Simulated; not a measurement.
# CrCuO2 (R-3m): settings compared

The runs below take CrCuO2 through density of states, with PBEsol, PBEsol+U.

Program: an electronic-structure code. These are calculated values, not measurements. Logs are shortened: lines on timing, memory, paths and dates and some standing lists are left out, and cuts for length are marked.

**1. The structure**

Symmetry: R-3m, No. 166, trigonal system. Conventional cell: a = 2.973 Å, b = 2.973 Å, c = 17.100 Å, α = 90.00°, β = 90.00°, γ = 120.00°. Around Cu (site symmetry -3m) lie 2 O at 1.85 Å. Cr (site symmetry -3m) has 6 O at 1.99 Å as nearest neighbours. O (site symmetry 3m) has 1 Cu at 1.85 Å and 3 Cr at 1.99 Å as nearest neighbours.

**2. Density of states, PBEsol, collinear spin, ferromagnetic start**

Input file input.yaml:

```yaml
crystal:
  lattice:
    - [1.4867, 0.8583466452, 5.7]
    - [-1.4867, 0.8583466452, 5.7]
    - [0.0, -1.7166932904, 5.7]
  atoms:
    - { symbol: Cu, position: [0.0, 0.0, 0.0], spin: 0.6 }
    - { symbol: Cr, position: [0.5, 0.5, 0.5], spin: 3.0 }
    - { symbol: O, position: [0.89208, 0.89208, 0.89208] }
    - { symbol: O, position: [0.10792, 0.10792, 0.10792] }
kpoints:
  mp_grid: { grid: [10, 10, 10] }
scf:
  occupations: { method: fermi_dirac, width: 0.05 }
hamiltonian:
  xc: pbesol
  pseudopotentials: { kind: all_electron, lapw: { basis_error: 0.002 } }
magnetization:
  spin_polarized: true
output:
  forces: true
  stress: true
  eigenvalues: true
  dos: { projected: false, de: 0.1, e_range: [-10, 6] }
```

Potentials or basis: all-electron LAPW, scalar-relativistic.

Run with:

```
$ dft run input.yaml --threads 4 --pin off --max-ram 12288MiB --backend cpu --events-out ev --progress --plain --runs-dir out
```

The log of the run:

```text
Warning: RAYON_NUM_THREADS=4 ignored (pool sized by the plan → 4); use --threads N
LAPW: plane waves up to 10.958 Å⁻¹, error target 2.0e-3 eV per atom; small_component_spin mean_spin; O in spheres of 0.822 Å, 8 of its electrons in bands, Dirac shells []; Cr in spheres of 1.023 Å, 20 of its electrons in bands, Dirac shells []; Cu in spheres of 1.023 Å, 19 of its electrons in bands, Dirac shells [] (how accurate: hamiltonian.pseudopotentials.lapw.basis_error, Limitations)
Engine: dft, x86_64-unknown-linux-gnu
Pseudopotentials: kind: all_electron
Pseudopotential: Cu, LAPW, valence charge 19, lapw/all_electron/scalar/gaussian/Cu, Koelling and Harmon's equation, gaussian nucleus
Pseudopotential: Cr, LAPW, valence charge 20, lapw/all_electron/scalar/gaussian/Cr, Koelling and Harmon's equation, gaussian nucleus
Pseudopotential: O, LAPW, valence charge 8, lapw/all_electron/scalar/gaussian/O, Koelling and Harmon's equation, gaussian nucleus
Functional definition: PBEsol
  exchange = pbesol_x
  correlation = pbesol_c
Crystal: 4 atoms, lattice volume = 43.643 Å³
Basis set: ecut = 457.4980807742374 eV, 979 PW (Γ), FFT grids on a1−a3, a2−a3, a3, exchange–correlation at level 2
Bands: 36, of which v1, the nominal top of the filled ones, is band 28 counted from 1 (27 counted from 0)
Symmetry: 12 space group operations
Space group: R-3m (ITA 166), of the structure as read, at distance tolerance 3.5e-5 Å
Magnetic group: BNS 166.97 (UNI 1327), of the structure as read, at distance tolerance 3.5e-5 Å
k-points: 116 of 1000
Non-local potential: Cu, projectors of the file, none
Non-local potential: Cr, projectors of the file, none
Non-local potential: O, projectors of the file, none
Initial density: superposition of atomic densities (chi_scale 0.1, normalization cell, long waves kept (reshape's long-wave potential 0.33 eV rms))
Starting moments: Σ|m| = 3.6 μB on 2 of 4 sites
Initial wavefunctions: plane waves of lowest kinetic energy (no species holds an atomic orbital)
Functional: x = pbesol(κ = 0.804, μ = 0.12345679012345678), c = pbesol(β = 0.046)
iter 1 solved again at ethr=2.92e-2 eV; its pass at ethr=1.00e-1 eV (dr2=1.60e1 eV) is discarded
SCF iter   1: F=—  HF=-77653.381002 eV  |F-HF|=—  |Δ(HF+E_count)|=         —  Δρ=8.55e-2 (↑8.55e-2 ↓8.12e-2)  dr2=1.61e1  dr2_m=9.27e-2  M=2.697 μB ∫|m|=2.958 μB  β_m=0.30  ethr=2.92e-2  ⟨swp⟩=2.0  Hψ=52111  notcnv=0
Mixer restart at iter 1: flushing history
preconditioner: auto → Kerker (q_TF=auto, 2.836 Å⁻¹)  [metal: Δε(μ)=0.012 eV  Ē_g=12.303 eV  σ=0.050 eV  W_gap=0.06  n_scr=16 (ndim 8)  ℏωp=30.3 eV  f_vac=0.003  D(μ)=3.35/eV (n_scr^D=36)]
spin=Collinear: Kerker preconditioning applied to the charge; magnetization (m = ρ↑ − ρ↓) channel mixes plain (no charge-response kernel on spin).
SCF iter   2: F=—  HF=-77650.984573 eV  |F-HF|=—  |Δ(HF+E_count)|=    2.40e0  Δρ=4.27e-2 (↑3.03e-2 ↓4.27e-2)  dr2=2.41e0  dr2_m=6.90e-2  M=3.000 μB ∫|m|=3.121 μB  β_m=0.27  ethr=2.92e-2  ⟨swp⟩=2.1  Hψ=24608  notcnv=0
preconditioner: auto → none  [insulator: Δε(μ)=0.644 eV  Ē_g=12.801 eV  σ=0.050 eV  W_gap=0.99  n_scr=16 (ndim 8)  ℏωp=30.3 eV  f_vac=0.004  D(μ)=0.00/eV (n_scr^D=0)  ε∞_Penn≈6.6]
SCF iter   3: F=—  HF=-77649.217971 eV  |F-HF|=—  |Δ(HF+E_count)|=    1.77e0  Δρ=2.22e-2 (↑1.17e-2 ↓2.22e-2)  dr2=2.86e-1  dr2_m=5.88e-2  M=3.000 μB ∫|m|=3.157 μB  β_m=0.32  ethr=4.38e-3  ⟨swp⟩=2.3  Hψ=25828  notcnv=0
SCF iter   4: F=—  HF=-77649.256935 eV  |F-HF|=—  |Δ(HF+E_count)|=         —  Δρ=1.39e-2 (↑7.31e-3 ↓1.39e-2)  dr2=9.16e-2  dr2_m=2.58e-2  M=3.000 μB ∫|m|=3.137 μB  β_m=0.53  ethr=5.19e-4  ⟨swp⟩=2.1  Hψ=25766  notcnv=0  defer=2
the basis was enlarged: its passes take 921.8 KiB over the memory plan, 4 of 4 planned eigensolver slots
SCF iter   5: F=—  HF=-77649.322852 eV  |F-HF|=—  |Δ(HF+E_count)|=   6.59e-2  Δρ=2.74e-3 (↑2.74e-3 ↓1.77e-3)  dr2=2.11e-2  dr2_m=5.65e-4  M=3.000 μB ∫|m|=3.089 μB  β_m=0.48  ethr=1.67e-4  ⟨swp⟩=2.5  Hψ=26118  notcnv=0
SCF iter   6: F=—  HF=-77649.319532 eV  |F-HF|=—  |Δ(HF+E_count)|=   3.32e-3  Δρ=1.09e-3 (↑1.09e-3 ↓7.66e-4)  dr2=2.44e-3  dr2_m=1.88e-4  M=3.000 μB ∫|m|=3.078 μB  β_m=0.54  ethr=3.84e-5  ⟨swp⟩=2.1  Hψ=25569  notcnv=0
iter 7 solved again at ethr=8.66e-8 eV; its pass at ethr=4.44e-6 eV (dr2=4.76e-5 eV) is discarded
SCF iter   7: F=—  HF=-77649.319142 eV  |F-HF|=—  |Δ(HF+E_count)|=   3.90e-4  Δρ=4.35e-4 (↑4.35e-4 ↓3.41e-4)  dr2=4.74e-5  dr2_m=5.69e-5  M=3.000 μB ∫|m|=3.072 μB  β_m=0.69  ethr=8.66e-8  ⟨swp⟩=2.0  Hψ=40374  notcnv=0
SCF iter   8: F=—  HF=-77649.319326 eV  |F-HF|=—  |Δ(HF+E_count)|=   1.84e-4  Δρ=1.28e-4 (↑1.12e-4 ↓1.28e-4)  dr2=1.50e-5  dr2_m=4.13e-6  M=3.000 μB ∫|m|=3.066 μB  β_m=0.79  ethr=8.61e-8  ⟨swp⟩=3.0  Hψ=26816  notcnv=0
SCF iter   9: F=—  HF=-77649.319327 eV  |F-HF|=—  |Δ(HF+E_count)|=   5.28e-7  Δρ=4.94e-5 (↑4.94e-5 ↓3.87e-5)  dr2=4.64e-6  dr2_m=6.67e-8  M=3.000 μB ∫|m|=3.064 μB  β_m=0.78  ethr=2.73e-8  ⟨swp⟩=3.0  Hψ=25096  notcnv=0
SCF iter  10: F=—  HF=-77649.319324 eV  |F-HF|=—  |Δ(HF+E_count)|=   2.52e-6  Δρ=2.64e-5 (↑2.64e-5 ↓1.92e-5)  dr2=9.23e-7  dr2_m=1.62e-8  M=3.000 μB ∫|m|=3.064 μB  β_m=0.64  ethr=8.43e-9  ⟨swp⟩=2.8  Hψ=24168  notcnv=0
SCF iter  11: F=—  HF=-77649.319324 eV  |F-HF|=—  |Δ(HF+E_count)|=   4.01e-7  Δρ=4.85e-6 (↑4.85e-6 ↓2.98e-6)  dr2=2.74e-8  dr2_m=1.53e-9  M=3.000 μB ∫|m|=3.064 μB  β_m=0.64  ethr=1.68e-9  ⟨swp⟩=2.0  Hψ=23790  notcnv=0
SCF iter  12: F=-77649.319324 eV  HF=-77649.319324 eV  |F-HF|=2.91e-9  |Δ(HF+E_count)|=   1.87e-8  Δρ=1.47e-6 (↑1.47e-6 ↓5.31e-7)  dr2=1.05e-9  dr2_m=2.27e-10  M=3.000 μB ∫|m|=3.064 μB  ethr=4.98e-11  ⟨swp⟩=2.4  Hψ=23970  notcnv=0
SCF 1 converged in 12 iterations: F = -77649.319324 eV  dr2 = 1.05e-9
the search or the solves at the SCF's close seem to have found levels that the self-consistency loop had missed (the run counts 1). By its estimate they hold under 1e-12 electrons; where the run keeps them, the occupations were computed again with them
SCF converged after 12 iterations
Magnetization: 3.0000 μB (29.0000 up, 26.0000 down)
Absolute magnetization: 3.0643 μB (∫|ρ↑−ρ↓|)
Spin contamination: 0.0229 ħ² per cell (⟨S²⟩ above its minimum at these occupations)
Per-site moments (μB) at R_I (Å): [(0.020314468661615237, 1.0230146086327898), (2.585416751890122, 1.0230146086327898), (0.0023707324791675255, 0.8224173638681305), (0.0023707324791675255, 0.8224173638681305)]
Free energy (F): -77649.319324 eV
Harris-Foulkes:  -77649.319324 eV  (|F-HF|=2.91e-9)
Internal energy: -77649.319321 eV  (E = F + TS)
E sigma→0 (E₀):  -77649.319323 eV
Entropy (-TS):   -0.000002 eV (-0.001 meV/atom)
Fermi energy:    12.433711 eV
--- Per-component energies (eV) ---
  E_band       = -5916.242532
  E_kinetic    = 78735.707708
  E_xc         = -3554.450642
  E_electrostatic = -152830.576387  (all electrons and nuclei)
  E_smearing   = -0.000002  (= −TS)
  E_closure    = 0.000000  (closes the sum)
  E_atoms      = -77618.589248  (free atoms, spherical and without spin; not in F)
  Σ components = -77649.319324   (vs F -77649.319324, Δ=0.00e0)
  Basis errors (estimates in eV, not in F): energy 8.1e-4 per atom: plane waves 7.3e-4 (4.4e-4 summed), levels above the bands 3.0e-99, relativity 1.5e-7, radial functions 7.3e-5, core shells 1.9e-6; eigenvalues (radial functions only) 1.5e-5; not estimated: angular momenta, meshes, grids; target (lapw.basis_error) 2.0e-3; muffin-tin radii O 0.822 Å, Cr 1.023 Å, Cu 1.023 Å
--- Forces (eV/Å), atoms counted from 1 ---
  atom   1  Cu    -0.00000000     0.00000000     0.00000000
  atom   2  Cr    -0.00000000     0.00000000     0.00000000
  atom   3  O      0.00000000    -0.00000000    -0.06709221
  atom   4  O     -0.00000000     0.00000000     0.06709221
  max |Σ_I F_I| component: 3.54e-30 eV/Å
--- Stress (GPa, compression-positive) ---
       -2.605415       0.000000       0.000000
        0.000000      -2.605415      -0.000000
        0.000000      -0.000000      -5.555584
  P = ⅓ Tr σ = -3.5888 GPa (-35.888 kbar)
--- Band table (eV; the first three rows and the last of 232) ---
  k-point 0 ↑: bands = ["-546.5410", "-546.5410", "-546.5394", "-493.0135", "-493.0135", "-99.8960", "-60.8235", "-57.6035", "-57.3521", "-57.3521", "-32.2856", "-32.2192", "-32.2192", "-8.4321", "-6.8942", "3.4589", "5.9465", "5.9465", "7.7131", "7.8136", "8.9697", "8.9697", "9.6678", "9.6678", "9.9346", "9.9346", "10.7522", "10.7522", "11.1051", "13.9377", "14.7489", "14.7489", "18.2360", "20.2424", "24.1715", "28.7604"]
  k-point 1 ↑: bands = ["-546.5410", "-546.5410", "-546.5394", "-493.0135", "-493.0135", "-99.8959", "-60.8215", "-57.6033", "-57.3532", "-57.3524", "-32.2822", "-32.2378", "-32.2233", "-8.3306", "-6.9057", "3.6038", "5.6896", "6.0173", "7.6877", "7.9630", "8.6750", "8.6922", "9.6507", "9.7356", "9.9185", "9.9482", "10.8780", "10.9824", "11.1465", "14.0656", "14.4913", "14.6874", "18.6929", "20.4737", "24.4470", "26.7610"]
  k-point 2 ↑: bands = ["-546.5410", "-546.5410", "-546.5394", "-493.0135", "-493.0135", "-99.8957", "-60.8162", "-57.6030", "-57.3563", "-57.3532", "-32.2867", "-32.2730", "-32.2340", "-8.0553", "-6.9382", "3.9970", "5.2862", "6.2006", "6.9370", "8.1552", "8.1867", "8.7082", "9.6224", "9.8862", "9.9326", "10.0011", "10.9893", "11.3054", "11.3556", "13.9524", "14.4387", "14.5584", "19.6574", "21.0242", "23.6494", "25.3415"]
  k-point 115 ↓: bands = ["-545.6499", "-545.6499", "-545.6211", "-493.0131", "-493.0131", "-99.8891", "-57.8965", "-57.5910", "-57.3468", "-57.3468", "-29.3659", "-29.3631", "-29.3631", "-8.1749", "-7.0458", "5.0321", "5.9362", "6.6140", "6.6140", "7.9873", "8.3444", "8.3444", "9.6978", "9.6978", "10.7221", "10.7221", "13.6742", "13.6742", "14.5015", "15.0336", "15.9383", "15.9383", "17.3826", "20.9028", "25.2364", "28.9863"]
```

Run time: 28 s. Hardware: 4 threads of Intel Xeon 6975P-C (Granite Rapids), shared host; peak memory 1.3 GiB.

Results:

```yaml
Free_energy: -77649.3193 eV
Pressure: -3.6 GPa
Largest_force: 0.067 eV/Å
Band_gap_on_the_k_mesh: 0.99 eV, indirect (least direct gap 1.13 eV)
Net_moment: 3.00 μB per cell
Absolute_moment: 3.06 μB per cell
Site_moments: Cu +0.02; Cr +2.59; O +0.00 μB
```

Forces on the atoms (eV/Å):
```
Cu   0.000  0.000  0.000
Cr   0.000  0.000  0.000
O    0.000  0.000 -0.067
O    0.000  0.000  0.067
```

Levels at points of the mesh, in eV from the valence-band top:
Spin up:
| k point | band 26 | band 27 | band 28 | band 29 | band 30 | band 31 | band 32 | band 33 |
| --- | --- | --- | --- | --- | --- | --- | --- | --- |
| (0.00, 0.00, 0.00) | -1.98 | -1.16 | -1.16 | -0.81 | 2.03 | 2.84 | 2.84 | 6.32 |
| (0.00, 0.00, -0.50) | -1.39 | -0.70 | -0.50 | -0.31 | 2.18 | 2.57 | 2.71 | 5.58 |
| (0.00, -0.50, -0.50) | -1.45 | -0.54 | -0.50 | -0.15 | 2.13 | 2.54 | 2.79 | 6.43 |
| (-0.50, -0.50, -0.50) | -1.23 | -1.20 | -1.20 | -0.23 | 2.62 | 2.62 | 3.06 | 4.95 |
Spin down:
```csv
k point,band 23,band 24,band 25,band 26,band 27,band 28,band 29,band 30
"(0.00, 0.00, 0.00)",-2.22,-2.22,-1.82,-1.82,1.26,1.77,1.77,3.08
"(0.00, 0.00, -0.50)",-1.72,-1.59,-1.51,-0.66,0.99,2.62,2.74,3.17
"(0.00, -0.50, -0.50)",-2.08,-1.76,-1.59,-0.88,1.61,2.63,2.73,2.75
"(-0.50, -0.50, -0.50)",-2.21,-2.21,-1.19,-1.19,1.76,1.76,2.59,3.12
```

States per cell in windows of 1 eV (zero at the valence-band top; states under -8 eV left out):
```
from (eV)    up  down
     -8.0  0.95  0.52
     -7.0  1.30  1.43
     -6.0  1.75  1.67
     -5.0  1.67  1.87
     -4.0  0.51  0.69
     -3.0  1.76  1.49
     -2.0  3.08  2.98
     -1.0  2.93  0.36
      0.0  0.01  0.00
      1.0  0.66  1.10
      2.0  1.55  2.44
      3.0  0.75  1.38
      4.0  0.04  1.08
      5.0  0.09  0.02
```

Caveat: only a ferromagnetic start was run, and an antiferromagnetic order may lie lower in energy; the density of states is complete only up to the lowest level of the last band computed. A k mesh can miss the band edges.

**3. Density of states, PBEsol+U, collinear spin, ferromagnetic start**

input.yaml, as its differences from that of step 2:

```diff
@@ -17,2 +17,6 @@
   pseudopotentials: { kind: all_electron, lapw: { basis_error: 0.002 } }
+  hubbard:
+    sites: [{ species: Cr, l: d, u_eff: 2 }, { species: Cu, l: d, u_eff: 2 }]
+    double_counting: fll
+    projectors: ortho-atomic
 magnetization:
```

Potentials or basis: all-electron LAPW, scalar-relativistic.

Run with:

```
$ dft run input.yaml --threads 4 --pin off --max-ram 12288MiB --backend cpu --events-out ev --progress --plain --runs-dir out
```

The log of the run:

```text
Warning: RAYON_NUM_THREADS=4 ignored (pool sized by the plan → 4); use --threads N
Cu: projections on atomic orbitals take those of the free atom 1s2 2s2 2p6 3s2 3p6 3d10 4s1, of charge +0.00 (hamiltonian.pseudopotentials.projection_atoms)
Cr: projections on atomic orbitals take those of the free atom 1s2 2s2 2p6 3s2 3p6 3d5 4s1, of charge +0.00 (hamiltonian.pseudopotentials.projection_atoms)
O: projections on atomic orbitals take those of the free atom 1s2 2s2 2p4, of charge +0.00 (hamiltonian.pseudopotentials.projection_atoms)
[... 77 lines left out ...]
  k-point 0 ↑: bands = ["-546.8888", "-546.8888", "-546.8824", "-492.8643", "-492.8642", "-99.5209", "-61.1566", "-57.1906", "-57.0072", "-57.0072", "-32.5994", "-32.5420", "-32.5420", "-8.4004", "-6.8189", "3.2533", "5.8649", "5.8649", "7.5679", "7.7980", "8.9556", "8.9556", "9.0424", "9.0424", "9.1833", "9.1833", "9.8187", "9.8187", "10.2406", "13.8492", "14.7361", "14.7361", "18.2514", "20.2201", "24.1707", "28.7076"]
  k-point 1 ↑: bands = ["-546.8888", "-546.8888", "-546.8824", "-492.8643", "-492.8641", "-99.5208", "-61.1540", "-57.1905", "-57.0084", "-57.0075", "-32.5962", "-32.5604", "-32.5460", "-8.2969", "-6.8265", "3.4052", "5.5869", "5.9513", "7.5049", "8.0173", "8.4877", "8.5848", "8.9765", "9.0572", "9.2169", "9.2724", "10.0172", "10.1511", "10.2830", "13.9939", "14.4804", "14.6800", "18.7053", "20.4526", "24.4399", "26.8498"]
  k-point 2 ↑: bands = ["-546.8888", "-546.8888", "-546.8824", "-492.8643", "-492.8640", "-99.5203", "-61.1477", "-57.1902", "-57.0115", "-57.0083", "-32.6086", "-32.5875", "-32.5565", "-8.0166", "-6.8499", "3.8211", "5.1259", "6.1773", "6.8261", "8.0116", "8.0528", "8.4275", "8.9801", "9.1952", "9.2734", "9.3586", "10.1755", "10.4458", "10.5379", "13.9201", "14.4221", "14.5642", "19.6719", "21.0069", "23.7331", "25.3356"]
  k-point 115 ↓: bands = ["-545.9785", "-545.9785", "-545.9415", "-492.8848", "-492.8847", "-99.5255", "-58.1550", "-57.1954", "-57.0113", "-57.0113", "-29.6202", "-29.6202", "-29.6033", "-8.1471", "-7.0243", "5.1866", "5.9815", "6.7484", "6.7484", "7.7076", "8.0900", "8.0900", "8.9898", "8.9898", "10.3467", "10.3467", "14.2662", "14.2662", "15.0009", "15.0437", "16.1426", "16.1426", "17.4170", "20.8825", "25.2681", "28.9913"]
Occupation matrices written to <dir>
```

It took 34 s on 4 threads of Intel Xeon 6975P-C (Granite Rapids), shared host; peak memory 1.5 GiB.

What came out:

```yaml
Free_energy: -77647.8824 eV
Pressure: -1.4 GPa
Largest_force: 0.084 eV/Å
Band_gap_on_the_k_mesh: 1.54 eV, indirect (least direct gap 1.96 eV)
Net_moment: 3.00 μB per cell
Absolute_moment: 3.14 μB per cell
Site_moments: Cu +0.01; Cr +2.64; O -0.02 μB
```

Forces on the atoms (eV/Å):
```
Cu   0.000  0.000  0.000
Cr   0.000  0.000  0.000
O    0.000  0.000 -0.084
O    0.000  0.000  0.084
```

Levels at points of the mesh, in eV from the valence-band top:
Spin up:
```tsv
k point	band 25	band 26	band 27	band 28	band 29	band 30	band 31	band 32	band 33	band 34
(0.00, 0.00, 0.00)	-2.18	-2.18	-1.54	-1.54	-1.12	2.49	3.38	3.38	6.89	8.86
(0.00, 0.00, -0.50)	-1.68	-1.47	-1.14	-0.77	-0.40	2.70	3.12	3.34	6.21	11.19
(0.00, -0.50, -0.50)	-1.73	-1.71	-1.13	-0.79	-0.13	2.67	3.19	3.33	7.07	9.43
(-0.50, -0.50, -0.50)	-1.77	-1.77	-1.00	-1.00	-0.53	3.18	3.18	3.65	5.49	8.83
```
Spin down:
```tsv
k point	band 23	band 24	band 25	band 26	band 27	band 28	band 29	band 30
(0.00, 0.00, 0.00)	-2.33	-2.33	-1.85	-1.85	1.97	2.91	2.91	3.97
(0.00, 0.00, -0.50)	-1.73	-1.66	-1.45	-0.38	2.01	3.59	3.84	4.04
(0.00, -0.50, -0.50)	-2.06	-1.74	-1.72	-0.58	2.67	3.26	3.84	3.86
(-0.50, -0.50, -0.50)	-2.37	-2.37	-1.01	-1.01	2.91	2.91	3.64	3.68
```

States per cell in windows of 0.5 eV (zero at the valence-band top; states under -8 eV left out):
| from (eV) | up | down |
| --- | --- | --- |
| -8.0 | 0.06 | 0.00 |
| -7.5 | 0.47 | 0.04 |
| -7.0 | 0.51 | 0.30 |
| -6.5 | 0.82 | 0.74 |
| -6.0 | 0.45 | 0.82 |
| -5.5 | 0.85 | 0.57 |
| -5.0 | 0.86 | 0.94 |
| -4.5 | 0.96 | 1.02 |
| -4.0 | 0.80 | 1.06 |
| -3.5 | 0.29 | 0.47 |
| -3.0 | 0.90 | 0.96 |
| -2.5 | 1.43 | 0.88 |
| -2.0 | 2.41 | 2.13 |
| -1.5 | 0.83 | 0.57 |
| -1.0 | 1.63 | 0.36 |
| -0.5 | 0.71 | 0.15 |
| 0.0 | 0.02 | 0.00 |
| 0.5 | 0.00 | 0.00 |
| 1.0 | 0.00 | 0.00 |
| 1.5 | 0.12 | 0.00 |
| 2.0 | 0.46 | 0.39 |
| 2.5 | 0.86 | 0.61 |
| 3.0 | 0.70 | 1.04 |
| 3.5 | 0.41 | 1.52 |
| 4.0 | 0.38 | 0.50 |
| 4.5 | 0.06 | 1.55 |
| 5.0 | 0.00 | 0.39 |
| 5.5 | 0.00 | 0.00 |

Caveat: the magnetic state may not be the lowest; only a ferromagnetic start was run, and an antiferromagnetic order may lie lower in energy; the density of states is complete only up to the lowest level of the last band computed. The state reached can hang on the start; a lower one may exist.

(Continued in part 2 of 2.)
